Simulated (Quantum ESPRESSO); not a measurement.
LiPb:

```xyz
2
Lattice="3.5220 0.0000 0.0000 0.0000 3.5220 0.0000 0.0000 0.0000 3.5220" Properties=species:S:1:pos:R:3 pbc="T T T"
Pb    0.0000    0.0000    0.0000
Li    1.7610    1.7610    1.7610
```

| Item | Value |
| --- | --- |
| Program | Quantum ESPRESSO 7.5 |
| Task | single point |
| Functional | PBE |
| Potentials or basis | SSSP 1.3 efficiency PBE |
| Cutoff | 748 eV |
| Density cutoff | 5987 eV |
| k mesh | 8 × 8 × 8 |
| Occupations | fermi-dirac, width 0.05 eV |
| Spin | no spin polarisation |

On this cell: pressure 1.5 GPa; largest force zero by symmetry; band gap on the k mesh none (metal or under the smearing width).

The same run follows on a disturbed copy (atoms moved at random, drawn with an rms of 0.05 Å):

```
CELL_PARAMETERS angstrom
3.52200 0.00000 0.00000
0.00000 3.52200 0.00000
0.00000 0.00000 3.52200
ATOMIC_POSITIONS crystal
Pb 0.00971 0.01356 0.99356
Li 0.51584 0.51911 0.50986
```

Q: What changes?

A: The energy (extrapolated to zero smearing) moves by +1.7 meV/atom; pressure 1.5 GPa; largest force 0.103 eV/Å; band gap on the k mesh none (metal or under the smearing width).

Forces in eV/Å, atoms in the order of the input:
```
Pb   0.035  0.032  0.092
Li  -0.035 -0.032 -0.092
```

Cost: of two timed runs behind this (PBE single point; inputs of 2 atoms), the shorter needed 30 s of wall time and the longer 2.5 min, on one thread of Arm Neoverse V2. Launch command of the longer: `OMP_NUM_THREADS=1 pw.x -in pw.in > pw.out`. The hosts were shared, so the times are rough.
